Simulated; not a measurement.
ZrS:

```
Zr S
1.0
     0.00000    2.62500    2.62500
     2.62500    0.00000    2.62500
     2.62500    2.62500    0.00000
Zr S
1 1
Direct
  0.00000 0.00000 0.00000
  0.50000 0.50000 0.50000
```

Base run:

| Property | Result |
| --- | --- |
| Program | unnamed code |
| Functional | PBEsol |
| Potentials or basis | all-electron LAPW, scalar-relativistic |
| Cutoff | 212 eV |
| Density cutoff | 847 eV |
| Basis error allowed | 0.001 eV/atom |
| k mesh | 9 × 9 × 9 |
| Occupations | fermi-dirac, width 0.05 eV |
| Spin | no spin polarisation |
| Hubbard terms | Zr d U = 6 eV |

Its results: pressure 0.9 GPa.

Question: After a change of settings the same cell gave: pressure -6.4 GPa. Which change was it?
A. functional from PBEsol to r2SCAN; hubbard terms from Zr d U = 6 eV to none
B. hubbard terms from Zr d U = 6 eV to none
C. potentials or basis from all-electron LAPW, scalar-relativistic to all-electron LAPW, non-relativistic; hubbard terms from Zr d U = 6 eV to none
D. functional from PBEsol to LDA; hubbard terms from Zr d U = 6 eV to none

Answer: B.

Caveats: U is the effective U less J, on atomic orbitals that reach past the spheres (some runs); U without spin polarisation on a metal has little footing (some runs).

Not every run made on this cell is shown here.

Run times: 12 timed runs behind this (inputs of 2 atoms) needed 3 to 18 s of wall time each (median 4.1 s), on one thread of various AMD EPYC and Arm Neoverse processors. Of these: PBEsol band structure (3 runs), 3 to 13 s each; r2SCAN band structure, 18 s. The times give a sense of scale, and aren't a controlled comparison. The hosts were shared, so the times are rough. The program was a development build.
